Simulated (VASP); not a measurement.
# GeS2 (P4_2/nmc) in VASP: further runs

Aim: see how the results for GeS2 move with the level of theory and the settings. Levels: PBE, LMBJ. Tasks: single point.

Program: VASP 6.6.1. These are calculated values, not measurements. Logs are shortened: lines on timing, memory, paths and dates and some standing lists are left out, and cuts for length are marked.

## (1) The structure

It takes space group P4_2/nmc (No. 137, tetragonal). The conventional cell has a = 3.487 Å, b = 3.487 Å, c = 11.380 Å, α = 90.00°, β = 90.00°, γ = 90.00°. Ge (site symmetry -4m2) has 4 S at 2.24 Å as nearest neighbours. Around S (site symmetry 2mm) lie 2 Ge at 2.24 Å.

Measurements of this composition are mostly on another form, of space group No. 14.

## (2) Single point, PBE

INCAR

```
SYSTEM = GeS2
PREC = Accurate
ENCUT = 520
EDIFF = 1E-6
ISMEAR = 0
SIGMA = 0.05
LREAL = .FALSE.
LASPH = .TRUE.
NELM = 100
ALGO = Fast
ISIF = 2
LWAVE = .FALSE.
LCHARG = .TRUE.
GGA = PE
LELF = .TRUE.
LVHAR = .TRUE.
```

KPOINTS

```
Automatic mesh
0
G
  8 8 3
  0 0 0
```

POSCAR

```
GeS2
3.4873
    1.000014208700      0.000000000000      0.000000000000
    0.000000000000      1.000014208700      0.000000000000
    0.000000000000      0.000000000000      3.263391795945
Ge S
2 4
Direct
    0.5000000000      0.5000000000      0.0000000000
    0.0000000000      0.0000000000      0.5000000000
    0.5000000000      0.0000000000      0.1234563400
    0.5000000000      0.0000000000      0.6234563400
    0.0000000000      0.5000000000      0.3765436600
    0.0000000000      0.5000000000      0.8765436600
```

Potentials or basis: VASP PAW PBE potentials, release 64 (Ge_d, S).

Started as:

```console
$ cat potpaw_PBE.64/Ge_d/POTCAR potpaw_PBE.64/S/POTCAR > POTCAR
$ mpirun -np 1 vasp_std > vasp.out
```

OUTCAR:

```text
SYSTEM = GeS2
   PREC = Accurate
   ENCUT = 520
   EDIFF = 1E-6
   ISMEAR = 0
   LREAL = .FALSE.
   LASPH = .TRUE.
   NELM = 100
   ISIF = 2
   GGA = PE

 ion  position               nearest neighbor table
   1  0.500  0.500  0.000-   3 2.24   6 2.24   3 2.24   6 2.24
   2  0.000  0.000  0.500-   4 2.24   5 2.24   5 2.24   4 2.24
   3  0.500  0.000  0.123-   1 2.24   1 2.24
   4  0.500  0.000  0.623-   2 2.24   2 2.24
   5  0.000  0.500  0.377-   2 2.24   2 2.24
   6  0.000  0.500  0.877-   1 2.24   1 2.24

  LATTYP: Found a simple tetragonal cell.
 ALAT       =     3.4873495500
 C/A-ratio  =     3.2633454280

  Lattice vectors:

 A1 = (   3.4873495500,   0.0000000000,   0.0000000000)
 A2 = (   0.0000000000,   3.4873495500,   0.0000000000)
 A3 = (   0.0000000000,   0.0000000000,  11.3804262100)

Analysis of symmetry for initial positions (statically):
=====================================================================
 Subroutine PRICEL returns:
 Original cell was already a primitive cell.

 Routine SETGRP: Setting up the symmetry group for a
 simple tetragonal supercell.

 Subroutine GETGRP returns: Found 16 space group operations
 (whereof  8 operations were pure point group operations)
 out of a pool of 16 trial point group operations.

The static configuration has the point symmetry D_2d.
 The point group associated with its full space group is D_4h.

Analysis of symmetry for dynamics (positions and initial velocities):
=====================================================================
 Subroutine PRICEL returns:
 Original cell was already a primitive cell.

 Routine SETGRP: Setting up the symmetry group for a
 simple tetragonal supercell.

 Subroutine GETGRP returns: Found 16 space group operations
 (whereof  8 operations were pure point group operations)
 out of a pool of 16 trial point group operations.

The dynamic configuration has the point symmetry D_2d.
 The point group associated with its full space group is D_4h.

 Subroutine INISYM returns: Found 16 space group operations
 (whereof  8 operations are pure point group operations),
 and found     1 'primitive' translations

----------------------------------------------------------------------------------------

                                     Primitive cell

  volume of cell :     138.4043

  direct lattice vectors                    reciprocal lattice vectors
     3.487349550  0.000000000  0.000000000     0.286750722  0.000000000  0.000000000
     0.000000000  3.487349550  0.000000000     0.000000000  0.286750722  0.000000000
     0.000000000  0.000000000 11.380426210     0.000000000  0.000000000  0.087870171

  length of vectors
     3.487349550  3.487349550 11.380426210     0.286750722  0.286750722  0.087870171

  position of ions in fractional coordinates (direct lattice)
     0.500000000  0.500000000  0.000000000
     0.000000000  0.000000000  0.500000000
     0.500000000  0.000000000  0.123456340
     0.500000000  0.000000000  0.623456340
     0.000000000  0.500000000  0.376543660
     0.000000000  0.500000000  0.876543660

  ion indices of the primitive-cell ions
   primitive index   ion index
                 1           1
                 2           2
                 3           3
                 4           4
                 5           5
                 6           6

----------------------------------------------------------------------------------------

 KPOINTS: Automatic mesh

Automatic generation of k-mesh.
 Grid dimensions read from file:
 generate k-points for:    8    8    3

 Generating k-lattice:

  Cartesian coordinates                     Fractional coordinates (reciprocal lattice)
     0.035843840  0.000000000  0.000000000     0.125000000  0.000000000  0.000000000
     0.000000000  0.035843840  0.000000000     0.000000000  0.125000000  0.000000000
     0.000000000  0.000000000  0.029290057     0.000000000  0.000000000  0.333333333

  Length of vectors
     0.035843840  0.035843840  0.029290057

  Shift w.r.t. Gamma in fractional coordinates (k-lattice)
     0.000000000  0.000000000  0.000000000

 Subroutine IBZKPT returns following result:
 ===========================================

 Found     30 irreducible k-points:

 Following reciprocal coordinates:
            Coordinates               Weight
  0.000000  0.000000  0.000000      1.000000
  0.125000  0.000000  0.000000      4.000000
  0.250000  0.000000  0.000000      4.000000
  0.375000  0.000000  0.000000      4.000000
  0.500000  0.000000  0.000000      2.000000
  0.125000  0.125000  0.000000      4.000000
[... 16 lines left out ...]
  0.375000  0.125000  0.333333     16.000000
  0.500000  0.125000  0.333333      8.000000
 [... further k-points ...]
   k-points           NKPTS =     30   k-points in BZ     NKDIM =     30   number of bands    NBANDS=     31
   number of dos      NEDOS =    301   number of ions     NIONS =      6
   total plane-waves  NPLWV =  70560
   dimension x,y,z NGX =    28 NGY =   28 NGZ =   90
   dimension x,y,z NGXF=    56 NGYF=   56 NGZF=  180
   ions per type =               2   4
   NGX,Y,Z   is equivalent  to a cutoff of  13.35, 13.35, 13.15 a.u.
   NGXF,Y,Z  is equivalent  to a cutoff of  26.70, 26.70, 26.29 a.u.
 SYSTEM =  GeS2
   PREC   = accura    normal or accurate (medium, high low for compatibility)
   ISTART =      0    job   : 0-new  1-cont  2-samecut
   ICHARG =      2    charge: 1-file 2-atom 10-const
   ISPIN  =      1    spin polarized calculation?
   LNONCOLLINEAR =      F non collinear calculations
   LSORBIT =      F    spin-orbit coupling
   LASPH  =      T    aspherical Exc in radial PAW
   ENCUT  =  520.0 eV  38.22 Ry    6.18 a.u.   6.48  6.48 21.16*2*pi/ulx,y,z
   NELM   =    100;   NELMIN=  2; NELMDL= -5     # of ELM steps
   EDIFF  = 0.1E-05   stopping-criterion for ELM
   LREAL  =      F    real-space projection
   EDIFFG = 0.1E-04   stopping-criterion for IOM
   NSW    =      0    number of steps for IOM
   IBRION =     -1    ionic relax: 0-MD 1-quasi-New 2-CG
   NFREE  =      0    steps in history (QN), initial steepest desc. (CG)
   ISIF   =      2    stress and relaxation
   ISYM   =      2    0-nonsym 1-usesym 2-fastsym
   POTIM  = 0.5000    time-step for ionic-motion
   TEBEG  =    0.0;   TEEND  =   0.0 temperature during run
   PSTRESS=    0.0 pullay stress
   NELECT =      52.0000    total number of electrons
   NUPDOWN=      -1.0000    fix difference up-down
   EMIN   =  10.00;   EMAX   =-10.00  energy-range for DOS
   EFERMI =   0.00;   METHOD = LEGACY
   ISMEAR =     0;   SIGMA  =   0.05  broadening in eV -4-tet -1-fermi 0-gaus
   EFERMI_NEDOS =   21; number of points for ismear=-14 and -15
   IALGO  =     68    algorithm
   IMIX   =      4    mixing-type and parameters
     AMIX     =   0.40;   BMIX     =  1.00
     AMIX_MAG =   1.60;   BMIX_MAG =  1.00
  volume/ion in A,a.u.               =      23.07       155.67
  Fermi-wavevector in a.u.,A,eV,Ry     =   1.181298  2.232329 18.986452  1.395465
  Thomas-Fermi vector in A             =   2.317574
   LORBIT       =      0    0 simple, 1 ext, 2 COOP (PROOUT), +10 PAW based schemes
   GGA     = PE    functional components
   LHFCALC =     F    Hartree Fock is set to
   AEXX    =    0.0000 exact exchange contribution
   IVDW    =     0    specifies the selected vdW correction
   LEPSILON=     F    determine dielectric tensor
   LRPA    =     F    only Hartree local field effects (RPA)
 non-spin polarized calculation
 RMM-DIIS sequential band-by-band and
 Gauss-broadening in eV      SIGMA  =   0.05
  energy-cutoff  :      520.00
  volume of cell :      138.40
 maximum number of plane-waves:      3779
 NGX is ok and might be reduce to    28
   NGX = 13   NGY = 13   NGZ = 43

 number of electron      51.9999985 magnetization

 Free energy of the ion-electron system (eV)
  ---------------------------------------------------
  ext. energy  EPLUGINS =         0.00000000
  ---------------------------------------------------
  free energy    TOTEN  =       -27.17681975 eV

  energy without entropy =      -27.17681975  energy(sigma->0) =      -27.17681975

 E-fermi :   3.5837     XC(G=0):  -9.0939

 val. band max:        3.2789529088   @ k =   0.5000   0.0000   0.0000
 cond. band min:       4.4525188526   @ k =   0.0000   0.0000   0.0000
 fundamental gap:      1.1735659439
 Fermi energy:         3.5837218635

 k-point     1 :       0.0000    0.0000    0.0000
  band No.  band energies     occupation
      1     -21.7862      2.00000
      2     -21.7862      2.00000
      3     -21.7719      2.00000
      4     -21.7719      2.00000
      5     -21.7719      2.00000
      6     -21.7719      2.00000
[... 23 lines left out ...]
     30       5.4522      0.00000
     31       9.0760      0.00000

 k-point     2 :       0.1250    0.0000    0.0000
  band No.  band energies     occupation
      1     -21.7846      2.00000
      2     -21.7846      2.00000
      3     -21.7727      2.00000
      4     -21.7727      2.00000
      5     -21.7717      2.00000
      6     -21.7717      2.00000
[... 23 lines left out ...]
     30       6.2882      0.00000
     31       8.7905      0.00000

 k-point     3 :       0.2500    0.0000    0.0000
  band No.  band energies     occupation
      1     -21.7855      2.00000
      2     -21.7854      2.00000
      3     -21.7714      2.00000
      4     -21.7714      2.00000
      5     -21.7710      2.00000
      6     -21.7709      2.00000
[... 23 lines left out ...]
     30       7.5831      0.00000
     31       8.4171      0.00000

 k-point     4 :       0.3750    0.0000    0.0000
  band No.  band energies     occupation
      1     -21.7898      2.00000
      2     -21.7898      2.00000
      3     -21.7711      2.00000
      4     -21.7711      2.00000
      5     -21.7670      2.00000
      6     -21.7670      2.00000
[... 23 lines left out ...]
     30       7.7719      0.00000
     31       8.7111      0.00000

 k-point     5 :       0.5000    0.0000    0.0000
  band No.  band energies     occupation
      1     -21.7919      2.00000
      2     -21.7919      2.00000
      3     -21.7709      2.00000
      4     -21.7709      2.00000
      5     -21.7656      2.00000
      6     -21.7656      2.00000
[... 23 lines left out ...]
     30       7.7512      0.00000
     31       8.2850      0.00000
[... 542 lines left out ...]
     30       6.6581      0.00000
     31       8.5763      0.00000

 k-point    22 :       0.2500    0.1250    0.3333
  band No.  band energies     occupation
      1     -21.7849      2.00000
      2     -21.7849      2.00000
      3     -21.7760      2.00000
      4     -21.7760      2.00000
      5     -21.7652      2.00000
      6     -21.7652      2.00000
[... 23 lines left out ...]
     30       7.7528      0.00000
     31       8.3170      0.00000

 k-point    23 :       0.3750    0.1250    0.3333
  band No.  band energies     occupation
      1     -21.7895      2.00000
      2     -21.7895      2.00000
      3     -21.7756      2.00000
      4     -21.7756      2.00000
      5     -21.7608      2.00000
      6     -21.7608      2.00000
[... 23 lines left out ...]
     30       7.8677      0.00000
     31       8.1318      0.00000

 k-point    24 :       0.5000    0.1250    0.3333
  band No.  band energies     occupation
      1     -21.7917      2.00000
      2     -21.7917      2.00000
      3     -21.7753      2.00000
      4     -21.7753      2.00000
      5     -21.7594      2.00000
      6     -21.7594      2.00000
[... 23 lines left out ...]
     30       7.6130      0.00000
     31       8.2293      0.00000

 [... further k-points ...]
[... 5 lines left out ...]
  --------------------------------------------------------------------------------------
  -------------------------------------------------------------------------------------
  Total        1.7523163      1.7523163      2.4170109      0.0000000      0.0000000     -0.0000000
  in kB       20.2849337     20.2849337     27.9794847      0.0000000      0.0000000     -0.0000000
  external PRESSURE =      22.8497841 kB  Pullay stress =       0.0000000 kB

 VOLUME and BASIS-vectors are now :
 -----------------------------------------------------------------------------
  energy-cutoff  :      520.00
  volume of cell :      138.40
      direct lattice vectors                 reciprocal lattice vectors
     3.487349550  0.000000000  0.000000000     0.286750722  0.000000000  0.000000000
     0.000000000  3.487349550  0.000000000     0.000000000  0.286750722  0.000000000
     0.000000000  0.000000000 11.380426210     0.000000000  0.000000000  0.087870171

 POSITION                                       TOTAL-FORCE (eV/Angst)
 -----------------------------------------------------------------------------------
      1.74367      1.74367      0.00000        -0.000000      0.000000      0.000000
      0.00000      0.00000      5.69021         0.000000     -0.000000      0.000000
      1.74367      0.00000      1.40499         0.000000      0.000000      0.269294
      1.74367      0.00000      7.09520        -0.000000      0.000000      0.269294
      0.00000      1.74367      4.28523        -0.000000      0.000000     -0.269294
      0.00000      1.74367      9.97544        -0.000000      0.000000     -0.269294
 -----------------------------------------------------------------------------------
    total drift:                                0.000000      0.000000      0.000000

  FREE ENERGIE OF THE ION-ELECTRON SYSTEM (eV)
  ---------------------------------------------------
  free  energy   TOTEN  =       -27.1768197537 eV

  energy  without entropy=      -27.1768197537  energy(sigma->0) =      -27.17681975
```

It took 2.6 min on 1 thread of Intel Xeon Platinum 8259CL at 2.50GHz (Skylake/Cascade Lake), shared host; peak memory 0.3 GiB.

Results:

```yaml
Free_energy: -27.1768 eV
Pressure: 2.3 GPa
Largest_force: 0.269 eV/Å
Band_gap_on_the_k_mesh: 1.17 eV, indirect (least direct gap 1.41 eV)
```

Forces on the atoms (eV/Å):
```
Ge   0.000  0.000  0.000
Ge   0.000  0.000  0.000
S    0.000  0.000  0.269
S    0.000  0.000  0.269
S    0.000  0.000 -0.269
S    0.000  0.000 -0.269
```

Stress tensor (GPa, compression positive):
```
2.03 0.00 0.00
0.00 2.03 0.00
0.00 0.00 2.80
```

Caveat: an odd mesh through Γ misses points on the zone boundary, where band edges often lie; this functional lacks dispersion, which binds the layers, so the pressure and a relaxed spacing across them are unreliable.

## (3) Single point, PBE

run.py

```python
from ase.calculators.vasp import Vasp
from ase.dft.bandgap import bandgap
from ase.spacegroup import crystal

atoms = crystal(
    ['Ge', 'S'],
    basis=[[0.5, 0.5, 0.0], [0.5, 0.0, 0.12345634]],
    spacegroup=137,
    setting=1,
    cellpar=[3.48734955, 3.48734955, 11.38042621, 90.0, 90.0, 90.0],
    primitive_cell=True,
)
calc = Vasp(
    directory='calc',
    xc='pbe',
    pp='PBE',
    setups='materialsproject',
    prec='Accurate',
    encut=520,
    ediff=1e-06,
    ismear=0,
    sigma=0.05,
    lreal=False,
    lasph=True,
    nelm=60,
    algo='Normal',
    isif=2,
    lwave=False,
    lcharg=False,
    kpts=[8, 8, 3],
    gamma=True,
    nbands=35,
)
atoms.calc = calc

print('energy (eV):', atoms.get_potential_energy())
print('free energy (eV):', atoms.get_potential_energy(force_consistent=True))
print('forces (eV/A):')
print(atoms.get_forces())
print('stress (eV/A^3, Voigt):', atoms.get_stress())
print('Fermi level (eV):', calc.get_fermi_level())
gap, top, bottom = bandgap(calc)
print('band gap (eV):', gap, 'from (spin, k, band)', top, 'to', bottom)
```

Potentials or basis: VASP PAW PBE potentials, release 64 (Ge_d, S).

Started as:

```console
$ python run.py
```

Run time: 2 min. Hardware: 1 thread of Intel Xeon Platinum 8259CL at 2.50GHz (Skylake/Cascade Lake), shared host; peak memory 0.3 GiB.

Results (log left out):

```yaml
Free_energy: -27.1768 eV
Pressure: 2.2 GPa
Largest_force: 0.271 eV/Å
Band_gap_on_the_k_mesh: 1.17 eV, indirect (least direct gap 1.41 eV)
```

Forces on the atoms (eV/Å):
```
Ge   0.000  0.000  0.000
Ge   0.000  0.000  0.000
S    0.000  0.000  0.271
S    0.000  0.000  0.271
S    0.000  0.000 -0.271
S    0.000  0.000 -0.271
```

Stress tensor (GPa, compression positive):
```
1.98 0.00 0.00
0.00 1.98 0.00
0.00 0.00 2.75
```

Levels at points of the mesh, in eV from the valence-band top:
| k point | band 22 | band 23 | band 24 | band 25 | band 26 | band 27 | band 28 | band 29 | band 30 | band 31 |
| --- | --- | --- | --- | --- | --- | --- | --- | --- | --- | --- |
| (0.00, 0.00, 0.00) | -1.20 | -0.55 | -0.55 | -0.24 | -0.24 | 1.17 | 1.92 | 2.10 | 2.17 | 5.66 |
| (0.50, 0.00, 0.00) | -2.60 | -1.73 | -1.73 | 0.00 | 0.00 | 1.71 | 1.71 | 4.47 | 4.47 | 5.01 |
| (0.50, 0.50, 0.00) | -3.15 | -2.93 | -2.93 | -1.76 | -1.76 | 2.04 | 2.04 | 2.80 | 2.80 | 3.94 |

Caveat: an odd mesh through Γ misses points on the zone boundary, where band edges often lie; this functional lacks dispersion, which binds the layers, so the pressure and a relaxed spacing across them are unreliable.

## (4) Single point, LMBJ

POSCAR: that of step 2 with these lines changed.

```diff
@@ -1,6 +1,6 @@
 GeS2
-3.4873
-    1.000014208700      0.000000000000      0.000000000000
-    0.000000000000      1.000014208700      0.000000000000
-    0.000000000000      0.000000000000      3.263391795945
+1.0
+    3.4873495500      0.0000000000      0.0000000000
+    0.0000000000      3.4873495500      0.0000000000
+    0.0000000000      0.0000000000     11.3804262100
 Ge S
```

INCAR.step1

```
SYSTEM = GeS2
ALGO     = Normal         ! electronic algorithm
EDIFF    = 1E-5           ! SCF threshold, eV
ENCUT    = 550            ! plane-wave cutoff, eV
GGA      = PE             ! functional
ISIF     = 2              ! what is computed and relaxed
ISMEAR   = -5             ! smearing method
LASPH    = .TRUE.         ! aspherical terms in the spheres
LCHARG   = .FALSE.        ! write CHGCAR
LREAL    = .FALSE.        ! projectors in reciprocal space
LWAVE    = .TRUE.         ! write WAVECAR
NBANDS   = 35             ! bands
NELM     = 60             ! most SCF steps
PREC     = Accurate       ! precision mode
SIGMA    = 0.05           ! smearing width, eV
```

INCAR.step2

```
SYSTEM = GeS2
ALGO     = Normal         ! electronic algorithm
EDIFF    = 1E-7           ! SCF threshold, eV
ENCUT    = 550            ! plane-wave cutoff, eV
ISIF     = 2              ! what is computed and relaxed
ISMEAR   = -5             ! smearing method
ISTART   = 1            
LASPH    = .TRUE.         ! aspherical terms in the spheres
LCHARG   = .FALSE.        ! write CHGCAR
LREAL    = .FALSE.        ! projectors in reciprocal space
LWAVE    = .FALSE.        ! write WAVECAR
METAGGA  = LMBJ           ! meta-GGA
NBANDS   = 35             ! bands
NELM     = 60             ! most SCF steps
PREC     = Accurate       ! precision mode
SIGMA    = 0.05           ! smearing width, eV
```

KPOINTS

```
k-points
0
G
  8 8 3
  0 0 0
```

Potentials or basis: VASP PAW PBE potentials, release 64 (Ge_d_GW, S_GW).

Started as:

```console
$ cat potpaw_PBE.64/Ge_d_GW/POTCAR potpaw_PBE.64/S_GW/POTCAR > POTCAR
$ cp INCAR.step1 INCAR
$ mpirun -np 1 vasp_std > vasp.out
$ cp INCAR.step2 INCAR
$ mpirun -np 1 vasp_std > vasp.out
```

It took 12 min on 1 thread of Intel Xeon Platinum 8259CL at 2.50GHz (Skylake/Cascade Lake), shared host; peak memory 0.42 GiB.

Results (log left out):

```yaml
Band_gap_on_the_k_mesh: 2.18 eV, indirect (least direct gap 2.39 eV)
```

Levels at points of the mesh, in eV from the valence-band top:
```tsv
k point	band 22	band 23	band 24	band 25	band 26	band 27	band 28	band 29	band 30	band 31
(0.00, 0.00, 0.00)	-1.11	-0.48	-0.48	-0.21	-0.21	2.18	2.81	2.91	3.04	6.36
(0.50, 0.00, 0.00)	-2.56	-1.59	-1.59	0.00	0.00	2.62	2.62	5.25	5.25	5.73
(0.50, 0.50, 0.00)	-2.86	-2.72	-2.72	-1.65	-1.65	2.94	2.94	3.67	3.67	4.64
```

Caveat: the PAW data sets were made with another functional, which shifts forces and pressure a little; an odd mesh through Γ misses points on the zone boundary, where band edges often lie.
